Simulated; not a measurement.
## Varying the input for YZn

All trials start from this input:

```yaml
crystal:
  lattice:
    - [0.0, 2.962987, 2.962987]
    - [2.962987, 0.0, 2.962987]
    - [2.962987, 2.962987, 0.0]
  atoms:
    - { symbol: "Y", position: [0.0, 0.0, 0.0] }
    - { symbol: Zn, position: [0.5, 0.5, 0.5] }
basis:
  ecutwfc: 420
kpoints:
  mp_grid: { grid: [8, 8, 8] }
hamiltonian:
  xc: pbe
scf:
  occupations: { method: gaussian, width: 0.1 }
output:
  forces: true
  stress: true
  eigenvalues: true
```

Command:

```bash
dft run input.yaml --threads 1 --pin off --max-ram 1331MiB --backend cpu --events-out ev --progress --plain --runs-dir out
```

The run converges in 6 SCF iterations on 29 irreducible k-points: pressure -0.18 GPa, no gap.

These settings were drawn at random to show what each does; none of the numbers is a converged property of the crystal. Each trial's input is given as a difference from the reference's; energies are extrapolated to zero smearing where there is one, and pressure is positive in compression.

**Question.** Trial 1:

```diff
 crystal:
   atoms:
-    - { symbol: "Y", position: [0.0, 0.0, 0.0] }
+    - { symbol: "Y", position: [0.0, 0.0, 0.0], spin: 0.1 }
 basis:
-  ecutwfc: 420
+  ecutwfc: 40
 kpoints:
-  mp_grid: { grid: [8, 8, 8] }
+  mp_grid: { grid: [1, 8, 2] }
+  band_path: { path: [[0, 0, 0], [0.5, 0, 0], [0.5, 0.5, 0.5]], npoints: 4 }
 scf:
-  occupations: { method: gaussian, width: 0.1 }
+  occupations: { method: fermi_dirac, width: 0.13 }
+  lower_state_search: "off"
+  mixing: { algorithm: msr1 }
+  initial_density: { chi_scale: 0, normalization: atom }
+  algorithm: damped
+  max_iter: 78
 output:
+  populations: true
+magnetization:
+  spin_polarized: true
+  magnetic_field: 1
```

What does the program give?

**Answer.** The program refuses the input:

```text
Error: YAML parse error: error: line 21 column 14: unknown variant `damped`, expected one of auto, density_mixing, direct_min
```

Next try, with these keys changed back:

```diff
 scf:
-  algorithm: damped
```

It warns that the cutoff lies under the recommended one, 420 eV for these potentials; that the mesh lowers the symmetry. The SCF settles after 20 iterations, but the program refuses the result:

```text
Error: refused after 20 iterations: one_centre_occupation = 2.92e0 (threshold 2.00e0); read on the Zn atom at site 1 (counted from 0), in its partial waves of l = 0. The loop had accepted its state. The figure is how many electrons the atom's PAW partial-wave expansion lays in one spin orbital inside its sphere …
```

Next try, with these keys changed back:

```diff
 basis:
-  ecutwfc: 40
+  ecutwfc: 420
```

The run converges in 21 SCF iterations on 10 irreducible k-points: pressure -1.20 GPa, no gap, cell moment 0.00 μB (in the typed magnetic field). It warns that the starting moments were lost; that the mesh lowers the symmetry.

**Question.** Trial 2 (volume scaled):

```diff
 crystal:
   lattice:
-    - [0.0, 2.962987, 2.962987]
-    - [2.962987, 0.0, 2.962987]
-    - [2.962987, 2.962987, 0.0]
+    - [0.0, 3.3146607924, 3.3146607924]
+    - [3.3146607924, 0.0, 3.3146607924]
+    - [3.3146607924, 3.3146607924, 0.0]
 basis:
-  ecutwfc: 420
+  ecutwfc: "21 Ha"
 scf:
-  occupations: { method: gaussian, width: 0.1 }
+  occupations: { method: methfessel_paxton, width: 0.033 }
```

What does the program give?

**Answer.** The run converges in 6 SCF iterations on 29 irreducible k-points: energy 385 meV per atom above the reference, pressure -8.76 GPa, no gap.

**Question.** Trial 3:

```diff
 basis:
-  ecutwfc: 420
+  ecutwfc: 260
```

How does this run end?

**Answer.** The run converges in 7 SCF iterations on 29 irreducible k-points: energy 391 meV per atom above the reference, pressure -0.03 GPa, no gap. It warns that the cutoff lies under the recommended one, 420 eV for these potentials.

**Question.** Trial 4:

```diff
 scf:
+  max_iter: 68
+relax:
+  adjacent_minimum: "off"
+  f_tol: 0.02
+elastic: {}
```

What does the program give?

**Answer.** The program refuses the input:

```text
Error: YAML parse error: relax, elastic: an input makes one kind of run: give each of these sections an input of its own (the manual's quickstart, § A run on a saved structure, says how one follows another)
```

**Question.** Trial 5:

```diff
 kpoints:
-  mp_grid: { grid: [8, 8, 8] }
+  mp_grid: { grid: [2, 2, 2], shift: [0.25, 0.25, 0.25] }
 output:
+  dos: { method: smearing }
+magnetization:
+  spin_polarized: true
+  initial_magnetization: 2.0
+  spin_locking: { lock_magnetization: hard }
```

How does this run end?

**Answer.** The run converges in 10 SCF iterations on 4 irreducible k-points: energy 166 meV per atom above the reference, pressure 0.22 GPa, no gap, cell moment 2.00 μB. It warns that the SCF threshold is loose for the stress; that the mesh lowers the symmetry.

**Question.** Trial 6 (volume scaled):

```diff
 crystal:
   lattice:
-    - [0.0, 2.962987, 2.962987]
-    - [2.962987, 0.0, 2.962987]
-    - [2.962987, 2.962987, 0.0]
+    - [0.0, 2.8649643542, 2.8649643542]
+    - [2.8649643542, 0.0, 2.8649643542]
+    - [2.8649643542, 2.8649643542, 0.0]
 basis:
-  ecutwfc: 420
+  ecutwfc: "10 Ha"
 scf:
+  mixing: { algorithm: msr1, beta: 0.075 }
+  initial_density: { chi_scale: 0, normalization: atom }
+  max_iter: 95
 output:
+  populations: true
```

How does this run end?

**Answer.** The run converges in 8 SCF iterations on 29 irreducible k-points: energy 273 meV per atom above the reference, pressure 6.23 GPa, no gap. It warns that the cutoff lies under the recommended one, 420 eV for these potentials.

**Question.** Trial 7:

```diff
-basis:
-  ecutwfc: 420
+basis: {}
 scf:
-  occupations: { method: gaussian, width: 0.1 }
+  occupations: { method: tetrahedron_uncorrected }
```

What does the program give?

**Answer.** The run converges in 6 SCF iterations on 29 irreducible k-points: energy 23.5 meV per atom above the reference, pressure -0.13 GPa, no gap. It warns that the printed bands weren't solved further after the SCF.

**Question.** Trial 8:

```diff
 crystal:
   lattice:
-    - [0.0, 2.962987, 2.962987]
-    - [2.962987, 0.0, 2.962987]
-    - [2.962987, 2.962987, 0.0]
+    - [0.0, 3.0115691921, 3.0115691921]
+    - [3.0115691921, 0.0, 3.0115691921]
+    - [3.0115691921, 3.0115691921, 0.0]
+  symmetry: { tolerance: 0.01 }
 basis:
-  ecutwfc: 420
+  ecutwfc: 60
 kpoints:
-  mp_grid: { grid: [8, 8, 8] }
+  mp_grid: { grid: [3, 4, 4], shift: [0.5, 0.5, 0.5] }
 scf:
-  occupations: { method: gaussian, width: 0.1 }
+  occupations: { method: tetrahedron_uncorrected }
+  convergence: { dr2_threshold: "1e-10 eV" }
+  max_iter: 62
 output:
-  forces: true
-  stress: true
+  forces: false
+  stress: false
```

How does this run end?

**Answer.** It warns that the cutoff lies under the recommended one, 420 eV for these potentials; that the model core charge isn't resolved on the dense grid; that the mesh lowers the symmetry. The SCF settles after 12 iterations, but the program refuses the result:

```text
Error: refused after 12 iterations: one_centre_occupation = 4.20e0 (threshold 2.00e0); read on the Zn atom at site 1 (counted from 0), in its partial waves of l = 0. The loop had accepted its state. The figure is how many electrons the atom's PAW partial-wave expansion lays in one spin orbital inside its sphere …
```

Next try, with these keys changed back:

```diff
 basis:
-  ecutwfc: 60
+  ecutwfc: 420
```

The run converges in 9 SCF iterations on 16 irreducible k-points: energy 110 meV per atom above the reference, no gap. It warns that the printed bands weren't solved further after the SCF; that the mesh lowers the symmetry.

**Question.** Trial 9:

```diff
 hamiltonian:
+  dispersion: d3bj
```

How does this run end?

**Answer.** The run converges in 6 SCF iterations on 29 irreducible k-points: pressure -2.22 GPa, no gap.

**Question.** Trial 10:

```diff
 kpoints:
-  mp_grid: { grid: [8, 8, 8] }
+  mp_grid: { grid: [1, 1, 1], shift: [0.4, 0.09, 0.87] }
 hamiltonian:
-  xc: pbe
+  xc: pbesol
+  hubbard: { sites: [{ species: "Y", l: d, u: 3.5, j: 0.65 }] }
 scf:
+  lower_state_search: "off"
+  mixing: { algorithm: broyden, preconditioner: none }
+  initial_density: { chi_scale: 0, normalization: atom }
+  convergence: { dr2_threshold: "1e-5 eV" }
+  max_iter: 64
```

What happens?

**Answer.** The run converges in 8 SCF iterations on 1 irreducible k-point: pressure 0.54 GPa, no gap. It warns that the SCF threshold is loose for the forces; that the SCF threshold is loose for the stress. Under a U the state reached may not be the lowest.

**Question.** Trial 11:

```diff
 basis:
-  ecutwfc: 420
+  ecutwfc: 460
 kpoints:
-  mp_grid: { grid: [8, 8, 8] }
+  mp_grid: { grid: [6, 6, 6] }
+magnetization:
+  spin_polarized: true
```

How does this run end?

**Answer.** The run converges in 13 SCF iterations on 16 irreducible k-points: energy 6.91 meV per atom above the reference, pressure -0.24 GPa, no gap, cell moment 0.00 μB. It warns that no starting moments were given.

**Question.** Trial 12:

```diff
 basis:
-  ecutwfc: 420
+  ecutwfc: "22 Ha"
 kpoints:
-  mp_grid: { grid: [8, 8, 8] }
+  mp_grid: { grid: [2, 2, 2] }
 hamiltonian:
-  xc: pbe
+  xc: r2scan
 scf:
-  occupations: { method: gaussian, width: 0.1 }
+  occupations: { method: gaussian, width: 0.014 }
```

What does the program give?

**Answer.** The run converges in 7 SCF iterations on 3 irreducible k-points: pressure -1.46 GPa, no gap.

Timing: 14 of the runs behind this (inputs of 2 atoms; 2 unconverged or failed) lasted 1.2 to 7.5 s of wall time each (median 3.1 s), on one thread (processor not recorded). Of these: PBE single point (9 runs), 2.2 to 7.5 s each; PBE+D3(BJ) single point, 3.1 s; PBEsol+U single point, 3.5 s; r2SCAN single point, 5.4 s. This isn't a like-for-like benchmark. The program was a development build.
